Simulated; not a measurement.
## A vibration from a frozen displacement in CaF$_{2}$

Theory: DFT PBE, scalar-relativistic, plane waves, PAW. The runs took a 420 eV cutoff, a Γ-centred 4×4×4 mesh and Gaussian smearing (0.05 eV). No spin polarisation. Energies are free energies at this smearing, counted from the undisturbed cell; pressure is positive in compression.

The undisturbed cell (as given, not relaxed at this level; it stands at 2.2 GPa):

```yaml
crystal:
  lattice:
    - [5.46250, 0.00000, 0.00000]
    - [0.00000, -5.46250, 0.00000]
    - [0.00000, 0.00000, -5.46250]
  atoms:
    - { symbol: Ca, position: [0.00000, 0.50000, 0.50000] }
    - { symbol: Ca, position: [0.50000, 0.00000, 0.50000] }
    - { symbol: Ca, position: [0.50000, 0.50000, 0.00000] }
    - { symbol: Ca, position: [0.00000, 0.00000, 0.00000] }
    - { symbol: F, position: [0.25000, 0.25000, 0.25000] }
    - { symbol: F, position: [0.75000, 0.75000, 0.25000] }
    - { symbol: F, position: [0.75000, 0.25000, 0.75000] }
    - { symbol: F, position: [0.25000, 0.75000, 0.75000] }
    - { symbol: F, position: [0.75000, 0.75000, 0.75000] }
    - { symbol: F, position: [0.25000, 0.25000, 0.75000] }
    - { symbol: F, position: [0.25000, 0.75000, 0.25000] }
    - { symbol: F, position: [0.75000, 0.25000, 0.25000] }
```

Atom 5 (F) is moved by x along the Cartesian unit vector (0.000, 0.000, 1.000); the cell and all other atoms stay fixed. The cell's volume is 163.00 Å³; the moved atoms weigh 18.998 u together and the others 293.301 u. Some rows repeat others by symmetry and weren't run.

```csv
x (Å),ΔE (meV/cell),total force on the moved atoms along the move (eV/Å),pressure (GPa)
-0.1000,24.96,0.5007,2.2481
-0.0875,19.09,0.4375,2.2325
-0.0750,14.02,0.3745,2.2190
-0.0625,9.73,0.3117,2.2075
-0.0500,6.22,0.2492,2.1982
-0.0375,3.50,0.1867,2.1909
-0.0250,1.56,0.1244,2.1857
-0.0125,0.39,0.0622,2.1825
0.0000,0.00,0.0000,2.1814
0.0125,0.39,-0.0622,2.1825
0.0250,1.56,-0.1244,2.1857
0.0375,3.50,-0.1867,2.1909
0.0500,6.22,-0.2492,2.1982
0.0625,9.73,-0.3117,2.2075
0.0750,14.02,-0.3745,2.2190
0.0875,19.09,-0.4375,2.2325
0.1000,24.96,-0.5007,2.2481
```

Problem. What frequency belongs to this motion?

Solution. The force constant is k = −dF/dx = 4.976 eV/Å², from the parabola through x = -0.0125, 0 and 0.0125. In every cell the moved atoms swing against the rest, so the mass is μ = m₁m₂/(m₁ + m₂) = 17.843 u, and ν̃ = 521.5 cm⁻¹ × √(|k|/μ) = 275 cm⁻¹, at this cell's pressure of 2.2 GPa. The pattern needn't be a normal mode: ν̃² is then a weighted mean of the squared nonzero frequencies at the zone centre of this cell, taken without macroscopic field, so it lies between the lowest and the highest of them.

Problem. How far does the harmonic law reach?

Solution. At x = -0.100 Å, kx²/2 = 24.88 meV against the computed 24.96 meV (+0.3 %): the well is still close to harmonic there.

Timing: 9 of the runs behind this (PBE single point; inputs of 12 atoms) took 4.1 to 14 s of wall time each (median 9.7 s), on 2 threads of Arm Neoverse V1 or Intel Xeon Platinum 8259CL (Skylake/Cascade Lake). Launch command: `dft run input.yaml --threads 2 --pin off --max-ram 5120MiB --backend cpu --events-out ev --progress --plain --runs-dir out`. The hosts were shared, and the program was a development build.
